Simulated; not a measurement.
The system is EuCd2Sb2.

```
Eu Sb Cd
1.0
     4.74392    0.00000    0.00000
    -2.37196    4.10836    0.00000
     0.00000    0.00000    7.70452
Eu Sb Cd
1 2 2
Cartesian
  0.0000 0.0000 0.0000
  0.0000 2.7389 1.8921
  2.3720 1.3695 5.8124
  0.0000 2.7389 4.8900
  2.3720 1.3695 2.8145
```

The cell is a database's computed one.

Alike in all runs: program unnamed; functional PBE; potentials or basis built-in PAW; cutoff 420 eV (not typed: the program's choice for these potentials); k mesh 7 × 7 × 4; occupations fermi-dirac, width 0.05 eV.

The same cell was started in several ways:

| start | free energy over the lowest (meV/atom) | net moment (μB) | site or absolute moments (μB) | gap |
| --- | --- | --- | --- | --- |
| no spin polarisation | 1449.3 | - | - | none (metal or under the smearing width) |
| collinear spin, random start of up to 0.53 μB | 0.0 | 6.96 | Eu +6.86; Sb -0.02; Cd -0.00 | none (metal or under the smearing width) |
| collinear spin, ferromagnetic start of up to 7 μB | 0.0 | 6.96 | Eu +6.86; Sb -0.02; Cd -0.00 | none (metal or under the smearing width) |

Allowing spin polarisation gains 1449 meV/atom. A still lower state may exist.

Caveats: without U or exact exchange the f levels are misplaced, which can close gaps and shift moments and volumes; spin-orbit coupling is left out, which moves the levels of the heavy elements (some runs); a cell with one magnetic atom can't hold antiferromagnetic order, which such compounds often take (some runs); the magnetic or orbital state may not be the lowest (some runs).

Run times: 3 timed runs behind this (PBE single point; inputs of 5 atoms) took 19 to 52 s of wall time each, on 2 threads of Arm Neoverse V2. Launch command: `dft run input.yaml --threads 2 --pin off --max-ram 5632MiB --backend cpu --events-out ev --progress --plain --runs-dir out`. The hosts were shared with other jobs. The program was a development build.
